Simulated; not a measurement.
# SrPb3: stress in a strained cell, part 2 of 2

Aim: deform SrPb3 (equal xx and yy strain of -1 %) and compute stress, forces and field gradients with LAPW, PAW and all-electron datasets made for the crystal.

DFT LDA; a database cell (COD). «Crystal datasets» are all-electron PAW datasets made for this crystal.

## Step 5: Datasets made for this crystal

Input file input.yaml:

```yaml
crystal:
  lattice:
    - [4.90545, 0.0, 0.0]
    - [0.0, 4.90545, 0.0]
    - [0.0, 0.0, 5.025]
  atoms:
    - { symbol: Sr, position: [0.0, 0.0, 0.0] }
    - { symbol: Pb, position: [0.5, 0.5, 0.0] }
    - { symbol: Pb, position: [0.0, 0.5, 0.5] }
    - { symbol: Pb, position: [0.5, 0.0, 0.5] }
kpoints:
  mp_grid: { grid: [7, 7, 7] }
scf:
  occupations: { method: fermi_dirac, width: 0.03 }
hamiltonian:
  xc: lda
  pseudopotentials: { kind: all_electron, datasets: crystal }
output:
  forces: true
  stress: true
  eigenvalues: true
  efg: { contact_densities: true }
```

Run with:

```bash
dft run input.yaml --threads 1 --pin off --max-ram 4096MiB --backend cpu --events-out ev --progress --plain --runs-dir out
```

Log:

```text
hamiltonian.pseudopotentials.datasets: crystal makes datasets for this crystal and solves the spheres of its atoms anew in each pass: cutoff 260.0 eV, the density's 1040.0 eV; for an error of 0.50 meV an atom under PBE, 2.0 meV for the cell; an energy difference from a run of another recipe may be off by several times the error for the cell, under r2SCAN by more, where some 0.1 meV an atom stays at smaller errors; Sr in spheres of 1.376 Å, 10 of its electrons in bands; Pb in spheres of 1.376 Å, 14 of its electrons in bands
Sr, Pb: output.efg is read without spin–orbit coupling, which moves field gradients at and beside such atoms by some per cent and up to a factor of two; PAW files take it under magnetization.noncollinear and magnetization.spin_orbit
Engine: dft
Pseudopotentials: kind: all_electron
Pseudopotential: Sr, paw, valence charge 10, recommended cutoff 260 eV (normal), Koelling and Harmon's equation, gaussian nucleus
Pseudopotential: Pb, paw, valence charge 14, recommended cutoff 260 eV (normal), Koelling and Harmon's equation, gaussian nucleus
Functional definition: SPW92
  exchange = slater_x
  correlation = pw_c
Crystal: 4 atoms, lattice volume = 120.919 Å³
Basis set: ecut = 260 eV, 1173 PW (Γ)
Bands: 32, of which v1, the nominal top of the filled ones, is band 26 counted from 1 (25 counted from 0)
Symmetry: 16 space group operations
Space group: P4/mmm (ITA 123), of the structure as read, at distance tolerance 4.9e-5 Å
k-points: 40 of 343
Non-local potential: Sr, projectors of the file, l = 0: 2, l = 1: 2, l = 2: 2
Non-local potential: Pb, projectors of the file, l = 0: 1, l = 1: 1, l = 2: 2
PAW form: soft (Blöchl's): semilocal exchange-correlation on the pseudo side does not see the compensation charge
PAW one-centre angular grid: Sr, 110 points (default); XC on its mesh's 1893 points in the sphere
PAW one-centre angular grid: Pb, 590 points (default); XC on its mesh's 1809 points in the sphere
Initial density: superposition of atomic densities (neutral atoms: chi_scale 0, normalization atom)
Initial wavefunctions: pseudopotential atomic-orbital guess
Functional: x = slater, c = lda
iter 1 solved again at ethr=8.75e-4 eV; its pass at ethr=1.00e-1 eV (dr2=4.55e-1 eV) is discarded
SCF iter   1: F=—  HF=-1789709.485809 eV  |F-HF|=—  |Δ(HF+E_count)|=         —  Δρ=1.55e-2  dr2=4.13e-1  ethr=8.75e-4  ⟨swp⟩=6.8  Hψ=7032  notcnv=2
preconditioner: auto → Kerker (q_TF=auto, 2.370 Å⁻¹)  [metal: Δε(μ)=0.025 eV  Ē_g=15.585 eV  σ=0.030 eV  W_gap=0.20  n_scr=26 (ndim 8)  ℏωp=23.9 eV  f_vac=0.000  D(μ)=2.06/eV (n_scr^D=6)]
SCF iter   2: F=—  HF=-1789709.370325 eV  |F-HF|=—  |Δ(HF+E_count)|=   1.15e-1  Δρ=9.58e-3  dr2=1.77e-1  ethr=7.95e-4  ⟨swp⟩=3.0  Hψ=2613  notcnv=0  defer=2
iter 3 solved again at ethr=1.85e-5 eV; its pass at ethr=3.41e-4 eV (dr2=9.64e-3 eV) is discarded
SCF iter   3: F=—  HF=-1789709.275959 eV  |F-HF|=—  |Δ(HF+E_count)|=   9.44e-2  Δρ=1.78e-3  dr2=9.29e-3  ethr=1.85e-5  ⟨swp⟩=2.5  Hψ=5955  notcnv=0  defer=4
SCF iter   4: F=—  HF=-1789709.274291 eV  |F-HF|=—  |Δ(HF+E_count)|=   1.67e-3  Δρ=1.03e-3  dr2=3.22e-3  ethr=1.79e-5  ⟨swp⟩=2.7  Hψ=2397  notcnv=0  defer=6
SCF iter   5: F=—  HF=-1789709.273896 eV  |F-HF|=—  |Δ(HF+E_count)|=   3.95e-4  Δρ=1.82e-4  dr2=1.14e-4  ethr=6.19e-6  ⟨swp⟩=4.0  Hψ=3754  notcnv=0  defer=6
SCF iter   6: F=—  HF=-1789709.273872 eV  |F-HF|=—  |Δ(HF+E_count)|=   2.39e-5  Δρ=7.71e-5  dr2=2.20e-5  ethr=2.20e-7  ⟨swp⟩=3.3  Hψ=2644  notcnv=0  defer=1
SCF iter   7: F=—  HF=-1789709.273868 eV  |F-HF|=—  |Δ(HF+E_count)|=   3.90e-6  Δρ=3.63e-5  dr2=4.19e-6  ethr=4.23e-8  ⟨swp⟩=3.2  Hψ=2459  notcnv=0  defer=1
SCF iter   8: F=-1789709.273868 eV  HF=-1789709.273868 eV  |F-HF|=1.43e-7  |Δ(HF+E_count)|=   5.50e-7  Δρ=7.06e-6  dr2=9.50e-8  ethr=8.05e-9  ⟨swp⟩=3.8  Hψ=2681  notcnv=0  defer=2
SCF 1 converged in 8 iterations: F = -1789709.273868 eV  dr2 = 9.50e-8
  Residual-converged pass: ⟨swp⟩=5.1  Hψ=3821  notcnv=0  max |occ|·‖R‖ = 6.4e-6 eV (tolerance 6.7e-6 eV)  dr2=9.66e-8  dr2_onsite=8.88e-8  max |Δocc| = 7.4e-9
SCF converged after 8 iterations
Free energy (F): -1789709.273868 eV
Harris-Foulkes:  -1789709.273868 eV  (|F-HF|=1.43e-7)
Internal energy: -1789709.266168 eV  (E = F + TS)
E sigma→0 (E₀):  -1789709.270018 eV
Entropy (-TS):   -0.007700 eV (-1.925 meV/atom)
Past the cutoff: the bands carry plane waves up to 1.75 times it, of which those up to 1.5 times it add -0.000350 eV an atom, each by itself; the spheres take 0.000609 eV an atom off the energy for waves past 1.75 times it
By the cutoff:   a pressure is off by up to 0.008 GPa (1.2 times the spheres' own share and the shells' term, over an atom's volume, and 0.004 GPa: a bound that held against runs at twice the plane waves)
Past the cutoffs: a stress includes 0.0006 GPa for waves and charges beyond them, in addition to the slope of what the spheres take
In the spheres:  the bands' charges fall short by 1.6e-6 e at most (sound up to 1e-3)
Fermi energy:    14.372743 eV
--- Per-component energies (eV) ---
  The terms above E_closure are by the made datasets' own strengths, without shells solved beside the bands.
--- Forces (eV/Å), atoms counted from 1 ---
  atom   1  Sr     0.00000000    -0.00000000    -0.00000000
  atom   2  Pb     0.00000000    -0.00000000    -0.00000000
  atom   3  Pb    -0.00000000     0.00000000     0.00000000
  atom   4  Pb     0.00000000    -0.00000000    -0.00000000
  max |Σ_I F_I| component: 2.84e-29 eV/Å
--- Stress (GPa, compression-positive) ---
       -1.543127      -0.000000      -0.000000
       -0.000000      -1.543127      -0.000000
       -0.000000      -0.000000      -2.173601
  P = ⅓ Tr σ = -1.7533 GPa (-17.533 kbar)
--- PAW observables at the nuclei: V_zz in 10²¹ V/m², potentials from the cell's mean, atoms counted from 1 ---
  atom   1  Sr V_zz =    +0.505535   η = 0.0000   by run symmetry: allowed
            electrostatic potential = -5509.492203 V   contact ρ = 399332.111516 e/Å³
  atom   2  Pb V_zz =   +30.243812   η = 0.0000   by run symmetry: allowed
            electrostatic potential = -17474.295321 V   contact ρ = 16457185.285353 e/Å³
  atom   3  Pb V_zz =   +26.017410   η = 0.0255   by run symmetry: allowed
            electrostatic potential = -17474.292144 V   contact ρ = 16457191.244758 e/Å³
  atom   4  Pb V_zz =   +26.017410   η = 0.0255   by run symmetry: allowed
            electrostatic potential = -17474.292143 V   contact ρ = 16457191.244674 e/Å³
--- Band table (eV; the first three rows and the last of 40) ---
  k-point 0: bands = ["-21.0644", "-3.1730", "-3.1637", "-3.1637", "-2.6338", "-2.6137", "-2.6137", "-2.5983", "-2.4868", "-2.4743", "-2.4005", "-2.3941", "-2.3941", "-2.3349", "-2.3210", "-2.2265", "-2.2032", "-2.2032", "-2.1863", "3.3054", "7.3845", "7.5802", "11.8667", "12.0486", "12.0486", "16.2735", "16.2939", "16.2939", "16.6577"]
  k-point 1: bands = ["-21.0642", "-3.1950", "-3.1777", "-3.1777", "-2.6310", "-2.5914", "-2.5914", "-2.5791", "-2.4817", "-2.4629", "-2.4033", "-2.3819", "-2.3819", "-2.3423", "-2.3209", "-2.2362", "-2.2235", "-2.2235", "-2.1863", "3.4317", "7.0311", "7.6128", "12.1214", "12.1214", "12.1936", "15.1800", "15.7471", "15.7471", "16.9915"]
  k-point 2: bands = ["-21.0639", "-3.2410", "-3.2068", "-3.2068", "-2.6245", "-2.5326", "-2.5323", "-2.5323", "-2.4705", "-2.4326", "-2.4099", "-2.3654", "-2.3556", "-2.3556", "-2.3209", "-2.2795", "-2.2795", "-2.2623", "-2.1863", "3.7929", "6.2541", "7.6902", "12.3011", "12.3011", "12.9310", "14.1689", "15.1000", "15.1000", "16.5848"]
  k-point 39: bands = ["-21.0621", "-3.2174", "-3.2017", "-3.2005", "-2.5342", "-2.5250", "-2.5157", "-2.5017", "-2.4974", "-2.4954", "-2.4761", "-2.3667", "-2.3655", "-2.3612", "-2.3545", "-2.3530", "-2.2401", "-2.2352", "-2.2232", "5.8235", "6.0876", "6.1055", "10.4471", "11.5662", "11.6665", "11.7140", "16.6562", "18.0351", "18.1583"]
```

Wall time 11 s (1 thread of Intel Xeon 6975P-C (Granite Rapids), shared host); peak memory 0.66 GiB.

In short: pressure -1.75 GPa; no gap; Vzz Sr1 0.51 (η = 0.00), Pb2 30.2 (η = 0.00), Pb3 26.02 (η = 0.03) (10²¹ V/m²).

## Step 6: Stress and forces compared

Stress (GPa, compression positive):

```tsv
method	xx	yy	zz	yz	xz	xy
LAPW	-1.54	-1.54	-2.17	0.00	0.00	0.00
PAW	-1.54	-1.54	-2.18	0.00	0.00	0.00
crystal datasets	-1.54	-1.54	-2.17	0.00	0.00	0.00
```

| method | pressure (GPa) | Vzz Sr1 (10²¹ V/m²) | Vzz Pb2 (10²¹ V/m²) | Vzz Pb3 (10²¹ V/m²) | SCF cycles, by the record's count |
| --- | --- | --- | --- | --- | --- |
| LAPW | -1.75 | – | – | – | 12 |
| PAW | -1.76 | 0.51 | 30.47 | 26.22 | 7 |
| crystal datasets | -1.75 | 0.51 | 30.24 | 26.02 | 8 |

## Step 7: Results

What follows sums up all 2 parts.

| quantity | value |
| --- | --- |
| pressure | LAPW -1.75, PAW -1.76, crystal datasets -1.75 GPa |
| largest shear or deviatoric stress (LAPW) | 0.42 GPa |

What this shows: The largest part of the stress beyond the pressure is 0.42 GPa in size, in the zz component; the atoms are carried along and not relaxed. No run of the undeformed cell stands beside it, so pressure and stress hold what the given cell had before the change, as far as its symmetry allows. PAW: stress within 0.01 GPa of LAPW. Crystal datasets: stress within 0.01 GPa of LAPW. Spin-orbit coupling is left out, though the cell holds Pb; in elements this heavy it can shift bands and gaps by tenths of an eV.
